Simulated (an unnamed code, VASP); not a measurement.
# One calculation of TlCl, two programs

```xyz
2
Lattice="0.0000 3.2196 3.2196 3.2196 0.0000 3.2196 3.2196 3.2196 0.0000" Properties=species:S:1:pos:R:3 pbc="T T T"
Tl    0.0000    0.0000    0.0000
Cl    3.2196    3.2196    3.2196
```

The cell comes from a database or a generator and needn't be the stable form of this composition.

Alike in both runs: task band structure; functional PBE; k mesh 7 × 7 × 7; occupations fermi-dirac, width 0.05 eV; no spin polarisation.

```csv
,VASP,unnamed code
version,VASP 6.6.1,unnamed code
potentials or method,"VASP PAW PBE potentials, release 64 (Tl_d, Cl)",unnamed-code PAW
plane-wave cutoff (eV),520,420
valence electrons in the cell,20,20
```

The unnamed code gave:

```
gap on the k mesh at the Fermi level (eV) : 2.72
least direct gap on the mesh (eV)         : 2.72
gap along the band path (eV)              : 2.42
pressure (GPa)                            : 0.9
```

Problem. Estimate VASP's values.

Solution. gap on the k mesh at the Fermi level (eV): 2.72; least direct gap on the mesh (eV): 2.72; gap along the band path (eV): 2.43; pressure (GPa): 0.8.

Caveats: spin-orbit coupling is left out, which as a rule narrows the gap of such compounds by several tenths of an eV; the mesh misses the band edges, which the band path finds closer together (VASP); the k mesh misses the band edges, so the gap on the mesh is wider than the one along the path (unnamed code). As with any semilocal functional, this PBE gap is likely too small.

How long it took:

- unnamed code: 2.5 s of wall time on 2 threads of an Arm Neoverse V1, started by `dft run input.yaml --threads 2 --pin off --max-ram 5632MiB --backend cpu --events-out ev --progress --plain --runs-dir out`.

Each time is that of a single run on a shared host, so it is rough. A run may also have computed things that aren't shown. The unnamed code was a development build. These times show the scale of the cost.
